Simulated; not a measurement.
## RhH: enthalpy against pressure

RhH, Fm-3m, a = 4.039 Å. The structure is a Materials Project entry; whether it is the stable form wasn't checked. The program: PBE, PAW, 420 eV, Γ-centred 18×18×18 mesh on 2 atoms, Gaussian smearing 0.10 eV; no spin polarisation. Cell and atoms are relaxed at each pressure, and no other structure is tried, so the rows at high pressure may lie past a change of phase. y is the enthalpy over the state at zero pressure; there V0 = 8.239 Å³/atom. The pressures are the targets, met within 0.05 GPa.

| P (GPa) | y (eV/atom) |
| --- | --- |
| -1.0 | -0.0515 |
| 0.0 | 0.0000 |
| 1.0 | 0.0513 |
| 4.0 | 0.2039 |
| 12.0 | 0.6021 |
| 25.0 | ? |
| 50.0 | 2.3651 |
| 90.0 | 4.0637 |

Q: Fit y = c1 P + c2 P² + c3 P³ to the other rows, say what c1 and c2 mean, and predict the missing value.

A: Least squares on the rows shown. y = 0.051271 P − 9.3646×10⁻⁵ P² + 2.8506×10⁻⁷ P³. Since dH/dP = V, c1 is V0: 0.051271 eV/GPa × 160.2 = 8.214 Å³ against 8.239; c2 = −V0/(2B0) gives B0 = 274 GPa, where a Birch–Murnaghan fit to the volumes of the same runs (not shown) gives 230 GPa: a cubic over this range folds the higher terms into c2. At P = 25.0 the fit asked for gives 1.2277 eV/atom. The run gave 1.2264 eV/atom, so the fit is 0.0013 eV/atom too high, 0.032 % of the span of the series, against an rms of 0.0002 eV/atom on the fitted rows. With a term in P⁴ added, a fit to the same known rows predicts 1.2260 eV/atom, so most of the miss is curvature that the known rows already hold.

The mesh isn't the same in all rows (18×18×18, 20×20×20).

Run times: 8 of the runs behind this (inputs of 2 atoms) took 6.8 to 17 s of wall time each (median 13 s), on one thread of Arm Neoverse V1 (where recorded). For example: PBE cell relaxation, 17 s. Launch command of the longest: `dft run input.yaml --threads 1 --pin off --max-ram 1331MiB --backend cpu --events-out ev --progress --plain --runs-dir out`. Some hosts were shared with other jobs. The program was a development build.
